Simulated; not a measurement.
**K2Sn2O3: a run for the field gradients**

```yaml
crystal:
  lattice:
    - [-4.1784378716, 4.1784378716, 4.1784378716]
    - [4.1784378716, -4.1784378716, 4.1784378716]
    - [4.1784378716, 4.1784378716, -4.1784378716]
  atoms:
    - { symbol: K, position: [0.0193162, 0.5, 0.0] }
    - { symbol: K, position: [0.5, 0.0, 0.0193162] }
    - { symbol: K, position: [0.0, 0.0193162, 0.5] }
    - { symbol: K, position: [0.4806838, 0.4806838, 0.4806838] }
    - { symbol: Sn, position: [0.00852063, 0.00852063, 0.00852063] }
    - { symbol: Sn, position: [0.0, 0.49147937, 0.5] }
    - { symbol: Sn, position: [0.5, 0.0, 0.49147937] }
    - { symbol: Sn, position: [0.49147937, 0.5, 0.0] }
    - { symbol: O, position: [0.98202852, 0.25, 0.23202852] }
    - { symbol: O, position: [0.51797148, 0.75, 0.26797148] }
    - { symbol: O, position: [0.26797148, 0.51797148, 0.75] }
    - { symbol: O, position: [0.25, 0.23202852, 0.98202852] }
    - { symbol: O, position: [0.75, 0.26797148, 0.51797148] }
    - { symbol: O, position: [0.23202852, 0.98202852, 0.25] }
kpoints:
  mp_grid: { grid: [4, 4, 4] }
scf:
  max_iter: 100
hamiltonian:
  xc: pbe
  pseudopotentials: { kind: paw }
output:
  forces: true
  stress: true
  populations: true
  efg:
    quadrupole_moments_barn: { K: 0.0603, Sn: -0.132, O: -0.02558 }
    contact_densities: true
```

The quadrupole moment typed for Sn is that of the 23.9 keV Mössbauer state of ¹¹⁹Sn; the ground state has I = 1/2 and no quadrupole moment.

```sh
dft run input.yaml --threads 1 --pin off --max-ram 2560MiB --backend cpu --events-out ev --progress --plain --runs-dir out
```

Question: Does this calculation finish, and if not, why?

Answer: The program refused the input. The input holds no occupation method. The program says:

```
Error: YAML parse error: `scf.occupations.method` is required: fixed only where the cell keeps a band gap throughout the run, explicit beside scf.occupations.values (under evaluate: without them), else a smearing such as fermi_dirac (scf.occupations.width is optional; its entry in the input reference gives the default)
```

Against a sound input the change was `scf.occupations`: {method: fermi_dirac, width: 0.02} → not typed; `scf.max_iter`: not typed → 100.

With the sound settings the run converges and gives V_zz (10²¹ V/m²) K 0.40 (η 0.00), Sn -20.4 (η 0.00), O 9.20 (η 0.02). The largest force is 0.4 eV/Å, so the atoms aren't at the calculated equilibrium and relaxing them would move these values. Without spin–orbit coupling (the program notes it for Sn) the gradients can shift by some per cent, and by up to a factor of two, as the program warns.
